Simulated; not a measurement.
## Ti$_{2}$AlC: symmetry broken, then relaxed

Method: DFT PBEsol, scalar-relativistic, plane waves, PAW. The runs took a 420 eV cutoff, a Γ-centred 12×12×4 mesh and Gaussian smearing (0.15 eV). No spin polarisation. Energies are free energies at this smearing, counted from the undisturbed cell; pressure is positive in compression.

Reference structure (relaxed at this level; it needn't be the usual structure):

```
Ti Al C
1.0
     3.03791    0.00000    0.00000
    -1.51895    2.63091    0.00000
     0.00000    0.00000   13.63650
Ti Al C
4 2 2
Cartesian
  0.0000 1.7539 1.1356
  1.5190 0.8770 7.9539
  1.5190 0.8770 12.5009
  0.0000 1.7539 5.6826
  0.0000 1.7539 10.2274
  1.5190 0.8770 3.4091
  0.0000 0.0000 0.0000
  0.0000 0.0000 6.8183
```

The atoms are displaced (Å, in the unstrained cell):

```
atom ux uy uz
 Ti1   0.056  -0.033  -0.036
 Ti2   0.056  -0.033  -0.036
 Ti3   0.056  -0.033  -0.036
 Ti4   0.056  -0.033  -0.036
 Al5  -0.169   0.100   0.109
 Al6  -0.169   0.100   0.109
  C7   0.056  -0.033  -0.036
  C8   0.056  -0.033  -0.036
```

Cell and atoms are then relaxed.

Problem. Does the relaxation return to the undisturbed structure?

Solution. Yes (up to a choice of domain or origin): same space group and volume, and an energy 0.0 meV/atom from it. The disturbance itself cost 43.6 meV/atom. The final space group reads P6_3/mmc (tolerance 0.05 Å) and the volume changes by -0.03 %.

Final structure:

```
CELL_PARAMETERS angstrom
3.03769 0.00000 0.00002
-1.51884 2.63071 -0.00002
0.00008 -0.00005 13.63506
ATOMIC_POSITIONS crystal
Ti 0.33333 0.66667 0.08334
Ti 0.66667 0.33333 0.58334
Ti 0.66667 0.33333 0.91666
Ti 0.33334 0.66666 0.41666
Al 0.33332 0.66668 0.75000
Al 0.66666 0.33334 0.25000
C 0.00000 0.00000 0.00000
C 0.00001 0.99999 0.50000
```

The relaxation, step by step (energy from the first step; small jumps at an unchanged geometry come where the plane waves are selected anew for the new cell):

```tsv
step	ΔE (meV/atom)	largest force component (eV/Å)	pressure (GPa)
1	0.0	1.258	1.05
2	-36.8	0.395	1.30
3	-43.6	0.028	-0.36
4	-43.6	0.079	0.34
5	-43.6	0.006	-0.09
6	-43.6	0.000	0.00
7	-43.6	0.000	0.00
```

Frames along the relaxation (Å, eV/Å):

```xyz
8
Lattice="3.038 0.000 0.000 -1.519 2.631 0.000 0.000 0.000 13.636" Properties=species:S:1:pos:R:3:forces:R:3 pbc="T T T" step=1
Ti    0.056    1.720    1.099   -0.213    0.124    0.303
Ti    1.575    0.844    7.917   -0.117    0.071    0.334
Ti    1.575    0.844   12.464   -0.240    0.147    0.659
Ti    0.056    1.720    5.646   -0.447    0.260    0.722
Al   -0.169    1.854   10.337    0.424   -0.259   -1.226
Al    1.350    0.977    3.518    0.730   -0.426   -1.258
C     0.056   -0.033   -0.036   -0.069    0.041    0.237
C     0.056   -0.033    6.782   -0.068    0.041    0.229
8
Lattice="3.031 0.002 0.014 -1.514 2.626 -0.014 0.063 -0.038 13.543" Properties=species:S:1:pos:R:3:forces:R:3 pbc="T T T" step=2
Ti    0.013    1.744    1.146   -0.022    0.014   -0.265
Ti    1.569    0.845    7.925   -0.079    0.045   -0.309
Ti    1.602    0.825   12.419   -0.119    0.071    0.024
Ti    0.063    1.715    5.635   -0.136    0.081    0.075
Al   -0.032    1.770   10.115    0.229   -0.135    0.395
Al    1.481    0.898    3.362    0.206   -0.123    0.312
C     0.018   -0.011    0.014   -0.041    0.024   -0.118
C     0.058   -0.034    6.783   -0.038    0.023   -0.115
8
Lattice="3.041 -0.001 0.002 -1.521 2.633 -0.002 0.009 -0.005 13.638" Properties=species:S:1:pos:R:3:forces:R:3 pbc="T T T" step=3
Ti    0.000    1.755    1.136   -0.005    0.003   -0.028
Ti    1.526    0.874    7.957   -0.011    0.007   -0.027
Ti    1.529    0.872   12.502    0.001   -0.001    0.027
Ti    0.004    1.752    5.682    0.005   -0.003    0.026
Al    0.004    1.752   10.228    0.007   -0.004    0.003
Al    1.520    0.877    3.410    0.006   -0.003    0.002
C     0.000    0.000    0.000   -0.001    0.001   -0.001
C     0.005   -0.003    6.819   -0.001    0.001   -0.001
8
Lattice="3.037 0.000 0.000 -1.518 2.630 0.000 -0.001 0.000 13.626" Properties=species:S:1:pos:R:3:forces:R:3 pbc="T T T" step=4
Ti    0.000    1.754    1.133    0.000    0.000    0.079
Ti    1.518    0.877    7.946    0.002   -0.001    0.075
Ti    1.518    0.877   12.493   -0.001    0.000   -0.079
Ti    0.000    1.754    5.680   -0.001    0.001   -0.075
Al   -0.001    1.754   10.219    0.000    0.000    0.000
Al    1.518    0.877    3.406    0.000    0.000    0.000
C     0.000    0.000    0.000    0.000    0.000    0.000
C     0.000    0.000    6.813    0.000    0.000    0.000
8
Lattice="3.038 0.000 0.001 -1.519 2.631 -0.001 0.004 -0.002 13.636" Properties=species:S:1:pos:R:3:forces:R:3 pbc="T T T" step=5
Ti    0.000    1.754    1.136   -0.001    0.001   -0.006
Ti    1.522    0.875    7.955   -0.003    0.002   -0.005
Ti    1.523    0.874   12.500   -0.001    0.001    0.005
Ti    0.002    1.753    5.681    0.000    0.000    0.005
Al    0.002    1.753   10.227    0.004   -0.002    0.001
Al    1.519    0.877    3.409    0.004   -0.002    0.001
C     0.000    0.000    0.000   -0.001    0.001   -0.001
C     0.003   -0.002    6.818   -0.001    0.001    0.000
8
Lattice="3.038 0.000 0.000 -1.519 2.631 0.000 0.000 0.000 13.635" Properties=species:S:1:pos:R:3:forces:R:3 pbc="T T T" step=6
Ti    0.000    1.754    1.136    0.000    0.000    0.000
Ti    1.519    0.877    7.954    0.000    0.000    0.000
Ti    1.519    0.877   12.499    0.000    0.000    0.000
Ti    0.000    1.754    5.681    0.000    0.000    0.000
Al    0.000    1.754   10.226    0.000    0.000    0.000
Al    1.519    0.877    3.409    0.000    0.000    0.000
C     0.000    0.000    0.000    0.000    0.000    0.000
C     0.000    0.000    6.818    0.000    0.000    0.000
8
Lattice="3.038 0.000 0.000 -1.519 2.631 0.000 0.000 0.000 13.635" Properties=species:S:1:pos:R:3:forces:R:3 pbc="T T T" step=7
Ti    0.000    1.754    1.136    0.000    0.000    0.000
Ti    1.519    0.877    7.954    0.000    0.000    0.000
Ti    1.519    0.877   12.499    0.000    0.000    0.000
Ti    0.000    1.754    5.681    0.000    0.000    0.000
Al    0.000    1.754   10.226    0.000    0.000    0.000
Al    1.519    0.877    3.409    0.000    0.000    0.000
C     0.000    0.000    0.000    0.000    0.000    0.000
C     0.000    0.000    6.818    0.000    0.000    0.000
```

Cost: 3 runs of about 17 core-minutes in all, on Arm Neoverse V2 (shared hosts).